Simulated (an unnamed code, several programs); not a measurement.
A 5-atom cell of SrCd2P2 (P-3m1) from a materials database, relaxed with PBE in the unnamed code (plane waves, PAW): space group P-3m1 (No. 164), trigonal; a = 4.380 Å, c = 7.319 Å in the conventional setting, 24.32 Å³ an atom. Around Sr lie 6 P at 3.13 Å; around Cd lie 4 P at 2.66–2.80 Å; around P lie 4 Cd at 2.66–2.80 Å and 3 Sr at 3.13 Å. The cell was then scaled with its shape and fractional coordinates held, which makes it stiffer than a relaxed compression. The values are computed, spin-unpolarised, and not measurements.

```csv
V (Å³/atom),E (meV/atom)
22.857,17.42
24.315,0.00
25.045,3.65
25.774,13.91
```

Task: Pass a cubic E = c₀ + c₁u + c₂u² + c₃u³, with u = V − 24.498 Å³, through these points.

Result: c₀ = 0.23, c₁ = +2.545, c₂ = 7.078, c₃ = -0.5233 (meV and Å³).

Task: Where is the minimum, and what bulk modulus follows?

Result: dE/du = 0 at u = -0.176, so V₀ = 24.32 Å³. B = V₀ d²E/dV² = 24.32 × (2c₂ + 6c₃u) = 24.32 × 14.709 = 358 meV/Å³, and 1 meV/Å³ is 0.16022 GPa: 57 GPa. A third-order Birch-Murnaghan fit to all five points gives 24.32 Å³ and 57 GPa.

Task: Predict the energy and the pressure at the withheld volume, 23.586 Å³.

Result: With u = -0.912: E ≈ 4.19 meV and P = −dE/dV ≈ +1.87 GPa. The run gives 4.12 meV and, from its stress, +1.86 GPa.

Cost: 5 of the runs behind this (PBE single point; inputs of 5 atoms) needed 2.9 to 3.3 s of wall time each (median 3.2 s), on 2 threads of Arm Neoverse V1. Launch command: `dft run input.yaml --threads 2 --pin off --max-ram 3686MiB --backend cpu --events-out ev --progress --plain --runs-dir out`. The hosts were shared with other jobs. The unnamed code was a development build.
